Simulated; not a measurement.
# WTeSe (TeWSe-type): one cell under locks on the spin (series 3)

Aim: hold or release the moments of WTeSe (TeWSe-type) in several ways at one fixed cell, and compare the energies. Cell and atoms stay fixed.

Computed with an electronic-structure code (DFT PBEsol+U (U_eff = 5 eV on W d), plane waves, PAW, no spin–orbit coupling unless a run says so, unless a step's input says otherwise).

2 further runs of the same task are left out: 2 that didn't finish.

### 1 The starting structure

It takes space group P3m1 (No. 156, trigonal). Conventional cell: a = 3.437 Å, b = 3.437 Å, c = 24.474 Å, α = 90.00°, β = 90.00°, γ = 120.00°. Se (site symmetry 3m) has 3 W at 2.58 Å as nearest neighbours. Te (site symmetry 3m) is surrounded by 3 W at 2.72 Å. Around W (site symmetry 3m) lie 6 Se at 2.58 Å. Around W (site symmetry 3m) lie 6 Te at 2.72 Å.

As a file:

```
Se Te W
1.0
     3.43710    0.00000    0.00000
    -1.71855    2.97662    0.00000
     0.00000    0.00000   24.47413
Se Te W
2 2 2
Direct
  0.66667 0.33333 0.08328
  0.66667 0.33333 0.21765
  0.33333 0.66667 0.52770
  0.33333 0.66667 0.37512
  0.33333 0.66667 0.15043
  0.66667 0.33333 0.45142
```

The runs: no spin polarisation; antiferromagnetic directions held; total moment locked at zero, no site moments, 0.00 μB per cell; ferrimagnetic site moments held.

An earlier series on this cell reached its lowest free state from «ferromagnetic start, free, default search», perhaps among other starts (it ended without moments).

### 2 No spin polarisation

input.yaml

```yaml
crystal:
  lattice:
    - [3.43710464, 0.0, 0.0]
    - [-1.71855232, 2.97661993, 0.0]
    - [0.0, 0.0, 24.47412973]
  atoms:
    - { symbol: Se, position: [0.6666666667, 0.3333333333, 0.083281] }
    - { symbol: Se, position: [0.6666666667, 0.3333333333, 0.217649] }
    - { symbol: Te, position: [0.3333333333, 0.6666666667, 0.527705] }
    - { symbol: Te, position: [0.3333333333, 0.6666666667, 0.375117] }
    - { symbol: W, position: [0.3333333333, 0.6666666667, 0.150433] }
    - { symbol: W, position: [0.6666666667, 0.3333333333, 0.451419] }
basis:
  ecutwfc: 420
  ecutrho_ratio: 4
kpoints:
  mp_grid: { grid: [6, 6, 1] }
hamiltonian:
  xc: pbesol
  hubbard:
    sites: [{ site: 4, l: d, u_eff: 5.0 }, { site: 5, l: d, u_eff: 5.0 }]
scf:
  occupations: { method: gaussian, width: 0.05 }
  lower_state_search: "off"
  max_iter: 150
output:
  forces: true
  stress: true
  eigenvalues: true
  populations: true
  hubbard: { sites: [{ site: 4, l: d }, { site: 5, l: d }] }
```

On the command line:

```
$ dft run input.yaml --threads 4 --pin off --max-ram 6144MiB --backend cpu --events-out ev --progress --plain --runs-dir out
```

Log, cut to the lines that bear on the results:

```text
Warning: RAYON_NUM_THREADS=4 ignored (pool sized by the plan → 4); use --threads N
Se: projections on atomic orbitals take those of the free atom [Ar] 3d10 4s2 4p4, of charge +0.00 (hamiltonian.pseudopotentials.projection_atoms); the dataset's partial waves leave at most 2.3e-6 of an orbital's norm unspanned inside its sphere
Te: projections on atomic orbitals take those of the free atom [Kr] 4d10 5s2 5p4, of charge +0.00 (hamiltonian.pseudopotentials.projection_atoms); the dataset's partial waves leave at most 7.8e-6 of an orbital's norm unspanned inside its sphere
[...]
Occupation matrices written to <dir>
--- Löwdin populations: 6 sites ---
  site symbol       q [e]
     0     Se     16.1226
     1     Se     16.1283
     2     Te     15.9119
     3     Te     15.9092
     4      W     13.5519
     5      W     13.9322
  spilling = 0.004825 (of n_electrons = 92.000000)
--- Occupation matrices: 2 shells (run DFT+U table (all-electron-ortho-atomic); ε = 1.08e-2) ---
  W4 d_5D: site group C3v (3m)
  W4 d_5D -      Tr n = 2.4763  λ = 0.445 0.445 0.488 0.488 0.610  [2× xz 0.50 E(1.00) | 2× x2-y2 0.50 E(1.00) | z2 1.00 A1(1.00)]
  W5 d_5D: site group C3v (3m)
  W5 d_5D -      Tr n = 2.6353  λ = 0.506 0.506 0.537 0.537 0.550  [2× xz 0.50 E(1.00) | 2× x2-y2 0.50 E(1.00) | z2 1.00 A1(1.00)]
  Tr n, λ and their labels are of the run-group-symmetrised matrices; stabiliser: 12 of 12 elements of G0×{1,Θ} (closed), max defect 2.8e-15 at τ = 2.3e-3
```

It took 4.1 s on 4 threads of Arm Neoverse V2, shared host; peak memory 0.72 GiB.

Result: a gap on the mesh of 0.16 eV, pressure -2.5 GPa, no moment over 0.05 μB in any sphere, largest force component 0.52 eV/Å, 6 symmetry operations imposed.

The shells' filling, with natural orbitals sorted by occupation:

```csv
shell,channel,electrons,over 0.8,0.2 to 0.8,under 0.2
W 5d (atom 5),each spin,2.48,0,5,0
W 5d (atom 6),each spin,2.64,0,5,0
```

(Part 1 of 4 ends here.)
